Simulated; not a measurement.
**Lattice vibrations of SnS2 at Γ at -1 GPa**

Level of theory: DFT PBE+D3(BJ), scalar-relativistic, plane waves, PAW. Plane waves to 420 eV; Γ-centred k mesh 12×12×6; fixed occupations. No spin polarisation. Phonons by linear response, acoustic sum rule imposed.

The cell, relaxed at -1 GPa:
```
Sn S
1.0
     3.68418    0.00000    0.00000
    -1.84209    3.19060    0.00000
     0.00000    0.00000    6.06616
Sn S
1 2
Cartesian
  0.0000 0.0000 0.0000
  1.8421 1.0635 1.4791
  0.0000 2.1271 4.5870
```

 The run warned that the force constants aren't converged on this k mesh, so the frequencies and all that is formed from them are rough.

Optical modes at Γ; i marks an imaginary frequency:
| frequency (THz) | degeneracy | IR intensity of the level ((D/Å)²/amu) |
| --- | --- | --- |
| 5.92 | 2 | 26.89 |
| 5.93 | 2 | 0.00 |
| 9.03 | 1 | 0.00 |
| 9.97 | 1 | 1.54 |

All 6 optical modes at Γ are real: no displacement of atoms at fixed cell lowers the energy to second order. Strains and modes at other wave vectors aren't tested by this run.

Cost: 1 run of about 12 core-minutes, on Intel Xeon Processor @ 2.50GHz (Skylake/Cascade Lake) (shared hosts).